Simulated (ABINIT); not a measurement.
Crystal: Rb2PdC2.

```
Pd Rb C
1.0
     5.35810    0.00000    0.00000
    -2.67905    4.64025    0.00000
     0.00000    0.00000    5.28880
Pd Rb C
1 2 2
Direct
  0.00000 0.00000 0.00000
  0.66667 0.33333 0.72250
  0.33333 0.66667 0.27750
  0.00000 0.00000 0.61910
  0.00000 0.00000 0.38090
```

```yaml
Program: ABINIT 10.8.3 (patched build)
Task: single point
Functional: PBE
Potentials_or_basis: JTH PAW PBE v2.0
Cutoff: 599 eV
k_mesh: 6 × 6 × 5
Occupations: fermi-dirac, width 0.05 eV
Spin: no spin polarisation
```

On this cell: pressure 1.4 GPa; largest force 0.864 eV/Å; band gap on the k mesh 2.00 eV, direct.

The same run follows on a disturbed copy (atoms moved at random, drawn with an rms of 0.05 Å):

```
Pd Rb C
1.0
     5.35810    0.00000    0.00000
    -2.67905    4.64025    0.00000
     0.00000    0.00000    5.28880
Pd Rb C
1 2 2
Direct
  0.00877 0.01182 0.00654
  0.66660 0.34066 0.71567
  0.32889 0.65514 0.27353
  0.00407 0.99995 0.61530
  0.99911 0.99858 0.37457
```

What changes?

The energy moves by +9.6 meV/atom; pressure 1.2 GPa; largest force 1.211 eV/Å; band gap on the k mesh 1.95 eV, indirect (least direct gap 1.96 eV).

Forces in eV/Å, atoms in the order of the input:
```
Pd  -0.048 -0.364 -1.154
Rb   0.072 -0.064  0.016
Rb  -0.017  0.167  0.034
C   -0.076  0.154  0.355
C    0.069  0.107  0.749
```

Stress tensor (GPa, compression positive):
```
 1.34  0.08  0.00
 0.08  1.62 -0.04
 0.00 -0.04  0.62
```

Caveats: the atomic spheres overlap; an odd mesh through Γ misses points on the zone boundary, where band edges often lie.

Of two timed runs behind this (PBE single point; inputs of 5 atoms), the shorter took 4 min of wall time and the longer 13 min, on one thread of Arm Neoverse V1. Launch command: `abinit run.abi > log 2>&1`. The hosts were shared with other jobs.
